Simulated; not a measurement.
**Computed properties of YTe**

```
Y Te
1.0
     0.00000    3.08034    3.08034
     3.08034    0.00000    3.08034
     3.08034    3.08034    0.00000
Y Te
1 1
Direct
  0.00000 0.00000 0.00000
  0.50000 0.50000 0.50000
```

Atoms are numbered in the order listed.

The cell is the one relaxed in the Materials Project (mp-1708), not relaxed further here; entries there can be hypothetical.

Spin polarisation is left out, and whether a magnetic state lies lower isn't shown here.

Spin–orbit coupling is left out, though it moves levels of the heavy atoms by tenths of an eV or more.

Methods: DFT, PBEsol, all-electron LAPW, scalar-relativistic; DFT, PBEsol, PAW with the program's default frozen-core files, scalar-relativistic.

For LAPW: a Γ-centred 9×9×9 k mesh, Fermi–Dirac smearing of 0.08 eV, basis error target 1 meV/atom, no spin polarisation. PAW takes a cutoff of 420 eV at this cell (files made with PBE, cores remade for this functional). The runs share mesh, smearing and spin set-up. Values come from LAPW unless marked.

```
Pressure at this cell                                                                                                  : -2.47 GPa
Band gap                                                                                                               : none: with an odd electron count and no spin polarisation the bands can't all be full, a metal in this set-up (spin order or a larger cell could open a gap)
Density of states at the Fermi level (0.2 eV bin)                                                                      : 1.24 states/eV per cell
Löwdin charges (with 0.08 e of the cell spilling out of the atomic basis, so their sizes and signs hang on that basis) : Y1 0.22, Te2 -0.14 e
Bader charges (from the PAW run)                                                                                       : Y1 +1.51, Te2 -1.51 e
Volume per atom                                                                                                        : 197.2 bohr³
```

Run times: of two timed runs behind this (inputs of 2 atoms), the shorter needed 9.9 s of wall time and the longer 11 s, on one thread of Intel Xeon 6975P-C (Granite Rapids). Launch command: `dft run input.yaml --threads 1 --pin off --max-ram 2048MiB --backend cpu --events-out ev --progress --plain --runs-dir out`. The hosts were shared, and the program was a development build.
